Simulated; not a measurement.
# HfTe2 (P-3m1) in the unnamed code: convergence with smearing width

Aim: find how far smearing width must go before the results for HfTe2 settle, at PBE+U. This setting moves, with any that are tied to it; all else stays.

Program: the unnamed code. These are calculated values, not measurements. Logs are shortened: lines on timing, memory, paths and dates and some standing lists are left out, and cuts for length are marked.

## Step 1: Starting point

It takes space group P-3m1 (No. 164, trigonal). The conventional cell has a = 3.992 Å, b = 3.992 Å, c = 7.032 Å, α = 90.00°, β = 90.00°, γ = 120.00°. Around Hf (site symmetry -3m) lie 6 Te at 2.89 Å. Te (site symmetry 3m) is surrounded by 3 Hf at 2.89 Å.

The cell is a database's computed one.

## Step 2: With smearing width 0.3 eV

Input file input.yaml:

```yaml
crystal:
  lattice:
    - [3.9924001523, 0.0, 0.0]
    - [-1.9962000762, 3.457519954, 0.0]
    - [0.0, 0.0, 7.03236271]
  atoms:
    - { symbol: Hf, position: [0.0, 0.0, 0.0] }
    - { symbol: Te, position: [0.6666666667, 0.3333333333, 0.75269935] }
    - { symbol: Te, position: [0.3333333333, 0.6666666667, 0.24730065] }
hamiltonian:
  xc: pbe
  pseudopotentials: { kind: paw, source: jth }
  hubbard: { sites: [{ species: Hf, l: d, u_eff: 5.0 }] }
kpoints:
  mp_grid: { grid: [7, 7, 3] }
scf:
  occupations: { method: gaussian, width: 0.3 }
output:
  forces: true
  stress: true
  eigenvalues: true
```

Potentials or basis: JTH PAW.

Run with:

```
> dft run input.yaml --threads 2 --pin off --max-ram 5632MiB --backend cpu --events-out ev --progress --plain --runs-dir out
```

The program printed:

```text
Warning: the checks of this Hf dataset prove no rule for summing its radial tables, as where they were carried onto another mesh than they were made on, and Gregory's rule is taken, under which a leading mesh point left out moves its sums only by what lay on the interval it spanned. That does not make them correct, and they differ from Quantum ESPRESSO's on this file; a re-export a fraction of a mesh step off can move them. hamiltonian.pseudopotentials.radial_quadrature: simpson_from_first_knot sums it by `pw.x`'s rule; on a PAW file no value gives `pw.x`'s numbers. What more to know: hamiltonian.pseudopotentials.radial_quadrature, in the input reference
Warning: the checks of this Te dataset prove no rule for summing its radial tables, as where they were carried onto another mesh than they were made on, and Gregory's rule is taken, under which a leading mesh point left out moves its sums only by what lay on the interval it spanned. That does not make them correct, and they differ from Quantum ESPRESSO's on this file; a re-export a fraction of a mesh step off can move them. hamiltonian.pseudopotentials.radial_quadrature: simpson_from_first_knot sums it by `pw.x`'s rule; on a PAW file no value gives `pw.x`'s numbers. What more to know: hamiltonian.pseudopotentials.radial_quadrature, in the input reference
Warning: RAYON_NUM_THREADS=2 ignored (pool sized by the plan → 2); use --threads N
Hf: projections on atomic orbitals take those of the free atom [Kr 4d10 4f14] 5s2 5p6 5d2 6s2 6p0, of charge +0.00 (hamiltonian.pseudopotentials.projection_atoms); the dataset's partial waves leave at most 2.3e-6 of an orbital's norm unspanned inside its sphere
Te: projections on atomic orbitals take those of the free atom [Kr 4d10] 5s2 5p4, of charge +0.00 (hamiltonian.pseudopotentials.projection_atoms); the dataset's partial waves leave at most 3.0e-7 of an orbital's norm unspanned inside its sphere
Engine: dft, x86_64-unknown-linux-gnu
Pseudopotentials: kind: paw
Pseudopotential: Hf, paw, valence charge 12, recommended cutoff 1230 eV (normal), Hf.paw
Pseudopotential: Te, paw, valence charge 6, recommended cutoff 540 eV (normal), Te.paw
Functional definition: PBE
  parameter kappa = 0.804
  parameter beta = 0.06672455060314922
  exchange = pbe_x(kappa = kappa, mu = beta*pi^2/3)
  correlation = pbe_c(beta = beta)
Crystal: 3 atoms, lattice volume = 97.073 Å³
Basis set: ecut = 1230 eV, 9521 PW (Γ), exchange–correlation on 96×96×162 points (8 copies of the dense FFT grid, shifted against one another)
Bands: 16, of which v1, the nominal top of the filled ones, is band 12 counted from 1 (11 counted from 0)
Symmetry: 12 space group operations
Space group: P-3m1 (ITA 164), of the structure as read, at distance tolerance 4.6e-5 Å
k-points: 20 of 147
Non-local potential: Hf, projectors of the file, l = 0: 2, l = 1: 2, l = 2: 2
Non-local potential: Te, projectors of the file, l = 0: 2, l = 1: 2
PAW form: soft (Blöchl's): semilocal exchange-correlation on the pseudo side does not see the compensation charge
PAW one-centre angular grid: Hf, 590 points (default); XC on 96 Gauss nodes
PAW one-centre angular grid: Te, 110 points (default); XC on 64 Gauss nodes
Initial density: superposition of atomic densities (chi_scale 0.1, normalization cell, long waves of neutral atoms under a Hubbard term (reshape's long-wave potential 0.06 eV rms, cloud 3.13 Å wide))
Initial wavefunctions: pseudopotential atomic-orbital guess
Functional: x = pbe(κ = 0.804, μ = 0.2195149727645171), c = pbe(β = 0.06672455060314922)
SCF iter   1: F=—  HF=-19337.168610 eV  |F-HF|=—  |Δ(HF+E_count)|=         —  Δρ=2.78e-2  dr2=1.16e0  ethr=3.10e-3  ⟨swp⟩=8.4  Hψ=2280  notcnv=0
preconditioner: auto → Resta (q_TF=auto, 2.161 Å⁻¹)  ε∞=5.3  [insulator: Δε(μ)=0.549 eV  Ē_g=7.283 eV  σ=0.300 eV  W_gap=0.79  n_scr=22 (ndim 8)  ℏωp=15.1 eV  f_vac=0.003  D(μ)=0.16/eV (n_scr^D=0)  ε∞_Penn≈5.3]
SCF iter   2: F=—  HF=-19337.174621 eV  |F-HF|=—  |Δ(HF+E_count)|=   6.01e-3  Δρ=1.66e-2  dr2=4.04e-1  ethr=3.10e-3  ⟨swp⟩=2.1  Hψ=551  notcnv=0
SCF iter   3: F=—  HF=-19337.299580 eV  |F-HF|=—  |Δ(HF+E_count)|=   1.25e-1  Δρ=3.49e-3  dr2=2.17e-2  ethr=1.68e-3  ⟨swp⟩=2.0  Hψ=567  notcnv=0
SCF iter   4: F=—  HF=-19337.300827 eV  |F-HF|=—  |Δ(HF+E_count)|=   1.25e-3  Δρ=1.57e-3  dr2=2.88e-3  ethr=9.02e-5  ⟨swp⟩=2.4  Hψ=546  notcnv=0
SCF iter   5: F=—  HF=-19337.302253 eV  |F-HF|=—  |Δ(HF+E_count)|=   1.43e-3  Δρ=3.63e-4  dr2=1.92e-4  ethr=1.20e-5  ⟨swp⟩=2.2  Hψ=506  notcnv=0
SCF iter   6: F=—  HF=-19337.302423 eV  |F-HF|=—  |Δ(HF+E_count)|=   1.70e-4  Δρ=9.46e-5  dr2=1.40e-5  ethr=8.02e-7  ⟨swp⟩=2.0  Hψ=513  notcnv=0
SCF iter   7: F=—  HF=-19337.302440 eV  |F-HF|=—  |Δ(HF+E_count)|=   1.71e-5  Δρ=2.11e-5  dr2=1.21e-6  ethr=5.83e-8  ⟨swp⟩=2.0  Hψ=513  notcnv=0
SCF iter   8: F=-19337.302442 eV  HF=-19337.302442 eV  |F-HF|=5.37e-8  |Δ(HF+E_count)|=   1.71e-6  Δρ=4.23e-6  dr2=3.92e-8  ethr=4.17e-10  ⟨swp⟩=8.8  Hψ=2459  notcnv=0
SCF 1 converged in 8 iterations: F = -19337.302442 eV  dr2 = 3.92e-8
SCF converged after 8 iterations
Free energy (F): -19337.302442 eV
Harris-Foulkes:  -19337.302442 eV  (|F-HF|=5.37e-8)
Internal energy: -19337.299759 eV  (E = F + TS)
E sigma→0 (E₀):  -19337.301100 eV
Entropy (-TS):   -0.002682 eV (-0.894 meV/atom)
Fermi energy:    7.952748 eV
--- Per-component energies (eV) ---
  E_band       = -221.684682
  E_kinetic    = 273.846930
  E_local      = -350.732760  (includes V_loc(G=0)·N_el)
  E_nonlocal   = -694.029671
  E_hartree    = 479.372383
  E_xc         = -466.750419
  E_vxc        = -270.295600  (∫ρ·V_xc dr)
  E_hubbard    = 4.069687  (on-site DFT+U / exact-exchange correction)
  E_vhub       = 2.064038  (the Hubbard potential's part of the band-sum identity)
  E_paw        = -17442.477091  (= ΣΔE_a)
  E_vpaw       = -141.281709  (= ΣTr[D̂ρ^β])
  E_aug_tail   = 0.000089  (compensation charges beyond the density's cutoff)
  E_ewald      = -1140.598908
  E_smearing   = -0.002682  (= −TS)
  E_closure    = 0.000000  (closes the sum)
  Σ components = -19337.302442   (vs F -19337.302442, Δ=0.00e0)
--- Forces (eV/Å), atoms counted from 1 ---
  atom   1  Hf     0.00000000    -0.00000000     0.00000000
  atom   2  Te     0.00000000    -0.00000000    -0.60401456
  atom   3  Te    -0.00000000     0.00000000     0.60401456
  max |Σ_I F_I| component: 2.31e-18 eV/Å
--- Stress (GPa, compression-positive) ---
        5.906260       0.000000      -0.000000
        0.000000       5.906260       0.000000
       -0.000000       0.000000       4.139377
  P = ⅓ Tr σ = 5.3173 GPa (53.173 kbar)
--- Band table (eV; the first three rows and the last of 20) ---
  k-point 0: bands = ["-56.7133", "-25.2330", "-25.2330", "-25.2167", "-4.7895", "-3.4343", "2.5817", "5.1359", "5.1359", "7.0956", "7.6116", "7.6116", "9.2141", "9.2542", "9.2542", "11.3222"]
  k-point 1: bands = ["-56.7125", "-25.2330", "-25.2330", "-25.2167", "-4.6694", "-3.6470", "3.2585", "5.1563", "5.1563", "5.6877", "7.5212", "7.5212", "9.2537", "9.2537", "9.5647", "11.5421"]
  k-point 2: bands = ["-56.7141", "-25.2435", "-25.2354", "-25.2144", "-4.5809", "-3.3735", "2.7994", "4.6947", "5.1484", "6.1364", "7.0704", "7.0946", "9.0872", "9.6122", "9.8447", "10.7492"]
  k-point 19: bands = ["-56.7132", "-25.2782", "-25.2621", "-25.2041", "-3.1765", "-3.1244", "2.8899", "3.7067", "4.0022", "4.7287", "5.1655", "5.3754", "9.7093", "9.8698", "10.5245", "10.7587"]
Occupation matrices written to <dir>
```

Wall time 10 s (2 threads of Intel Xeon at 2.50GHz (Skylake/Cascade Lake), shared host); peak memory 0.72 GiB.

What came out:

```
Free energy            : -19337.3024 eV
Pressure               : 5.3 GPa
Largest force          : 0.604 eV/Å
Band gap on the k mesh : 0.79 eV, indirect (least direct gap 1.60 eV)
```

## Step 3: With smearing width 0.2 eV

input.yaml: that of step 2 with these lines changed.

```diff
@@ -16,3 +16,3 @@
 scf:
-  occupations: { method: gaussian, width: 0.3 }
+  occupations: { method: gaussian, width: 0.2 }
 output:
```

Potentials or basis: JTH PAW.

Run with:

```
> dft run input.yaml --threads 2 --pin off --max-ram 5632MiB --backend cpu --events-out ev --progress --plain --runs-dir out
```

Wall time 9.9 s (2 threads of Intel Xeon at 2.50GHz (Skylake/Cascade Lake), shared host); peak memory 0.72 GiB.

Results:

```
Free energy            : -19337.3020 eV
Pressure               : 5.3 GPa
Largest force          : 0.603 eV/Å
Band gap on the k mesh : 0.79 eV, indirect (least direct gap 1.60 eV)
```

## Step 4: With smearing width 0.15 eV

input.yaml: that of step 3 with these lines changed.

```diff
@@ -16,3 +16,3 @@
 scf:
-  occupations: { method: gaussian, width: 0.2 }
+  occupations: { method: gaussian, width: 0.15 }
 output:
```

Run with:

```
> dft run input.yaml --threads 2 --pin off --max-ram 5632MiB --backend cpu --events-out ev --progress --plain --runs-dir out
```

It took 10 s on 2 threads of Intel Xeon at 2.50GHz (Skylake/Cascade Lake), shared host; peak memory 0.72 GiB.

Results:

| Item | Value |
| --- | --- |
| Free energy | -19337.3020 eV |
| Pressure | 5.3 GPa |
| Largest force | 0.603 eV/Å |
| Band gap on the k mesh | 0.79 eV, indirect (least direct gap 1.60 eV) |

## Step 5: With smearing width 0.1 eV

input.yaml: that of step 4 with these lines changed.

```diff
@@ -16,3 +16,3 @@
 scf:
-  occupations: { method: gaussian, width: 0.15 }
+  occupations: { method: gaussian, width: 0.1 }
 output:
```

Run with:

```
> dft run input.yaml --threads 2 --pin off --max-ram 5632MiB --backend cpu --events-out ev --progress --plain --runs-dir out
```

It took 10 s on 2 threads of Intel Xeon at 2.50GHz (Skylake/Cascade Lake), shared host; peak memory 0.72 GiB.

What came out:

```
Free energy            : -19337.3020 eV
Pressure               : 5.3 GPa
Largest force          : 0.603 eV/Å
Band gap on the k mesh : 0.79 eV, indirect (least direct gap 1.60 eV)
```

## Step 6: With smearing width 0.05 eV

input.yaml: that of step 5 with these lines changed.

```diff
@@ -16,3 +16,3 @@
 scf:
-  occupations: { method: gaussian, width: 0.1 }
+  occupations: { method: gaussian, width: 0.05 }
 output:
```

Potentials or basis: JTH PAW.

Run with:

```
> dft run input.yaml --threads 2 --pin off --max-ram 5632MiB --backend cpu --events-out ev --progress --plain --runs-dir out
```

Wall time 10 s (2 threads of Intel Xeon at 2.50GHz (Skylake/Cascade Lake), shared host); peak memory 0.72 GiB.

Results (log left out):

* Free energy: -19337.3020 eV
* Pressure: 5.3 GPa
* Largest force: 0.603 eV/Å
* Band gap on the k mesh: 0.79 eV, indirect (least direct gap 1.60 eV)

## Step 7: With smearing width 0.025 eV

input.yaml: that of step 6 with these lines changed.

```diff
@@ -16,3 +16,3 @@
 scf:
-  occupations: { method: gaussian, width: 0.05 }
+  occupations: { method: gaussian, width: 0.025 }
 output:
```

Run with:

```
> dft run input.yaml --threads 2 --pin off --max-ram 5632MiB --backend cpu --events-out ev --progress --plain --runs-dir out
```

Run time: 10 s. Hardware: 2 threads of Intel Xeon at 2.50GHz (Skylake/Cascade Lake), shared host; peak memory 0.72 GiB.

The run converged. Its results:

| Item | Value |
| --- | --- |
| Free energy | -19337.3020 eV |
| Pressure | 5.3 GPa |
| Largest force | 0.603 eV/Å |
| Band gap on the k mesh | 0.79 eV, indirect (least direct gap 1.60 eV) |

## Step 8: With smearing width 0.01 eV

input.yaml: that of step 7 with these lines changed.

```diff
@@ -16,3 +16,3 @@
 scf:
-  occupations: { method: gaussian, width: 0.025 }
+  occupations: { method: gaussian, width: 0.01 }
 output:
```

Run with:

```
> dft run input.yaml --threads 2 --pin off --max-ram 5632MiB --backend cpu --events-out ev --progress --plain --runs-dir out
```

Run time: 10 s. Hardware: 2 threads of Intel Xeon at 2.50GHz (Skylake/Cascade Lake), shared host; peak memory 0.72 GiB.

It converged, with:

* Free energy: -19337.3020 eV
* Pressure: 5.3 GPa
* Largest force: 0.603 eV/Å
* Band gap on the k mesh: 0.79 eV, indirect (least direct gap 1.60 eV)

## Step 9: With smearing width 0.005 eV

input.yaml: that of step 8 with these lines changed.

```diff
@@ -16,3 +16,3 @@
 scf:
-  occupations: { method: gaussian, width: 0.01 }
+  occupations: { method: gaussian, width: 0.005 }
 output:
```

Potentials or basis: JTH PAW.

Run with:

```
> dft run input.yaml --threads 2 --pin off --max-ram 5632MiB --backend cpu --events-out ev --progress --plain --runs-dir out
```

Run time: 9.9 s. Hardware: 2 threads of Intel Xeon at 2.50GHz (Skylake/Cascade Lake), shared host; peak memory 0.72 GiB.

It converged, with:

| Item | Value |
| --- | --- |
| Free energy | -19337.3020 eV |
| Pressure | 5.3 GPa |
| Largest force | 0.603 eV/Å |
| Band gap on the k mesh | 0.79 eV, indirect (least direct gap 1.60 eV) |

## Step 10: Result

```csv
smearing width,"energy less the tightest run, at zero smearing (meV/atom)",SCF cycles,CPU time (s),peak memory (GiB)
0.3 eV,0.31,8,19,0.72
0.2 eV,0.02,8,19,0.72
0.15 eV,0.00,8,19,0.72
0.1 eV,0.00,8,19,0.72
0.05 eV,0.00,8,19,0.72
0.025 eV,0.00,8,19,0.72
0.01 eV,0.00,8,19,0.72
0.005 eV,0.00,8,19,0.72
```

Against the tightest run, the energy stays within 1 meV/atom from 0.3 eV on. The tightest run that finished is the yardstick and may itself not be fully converged.

Caveats: odd divisions of the mesh miss points on the zone boundary, where band edges often lie, so the gap on the mesh can be too wide; spin-orbit coupling is left out, which moves the levels of the heavy elements; this functional lacks dispersion, which binds the layers, so the pressure and a relaxed spacing across them are unreliable; the U is typed as a test and isn't derived for this compound.
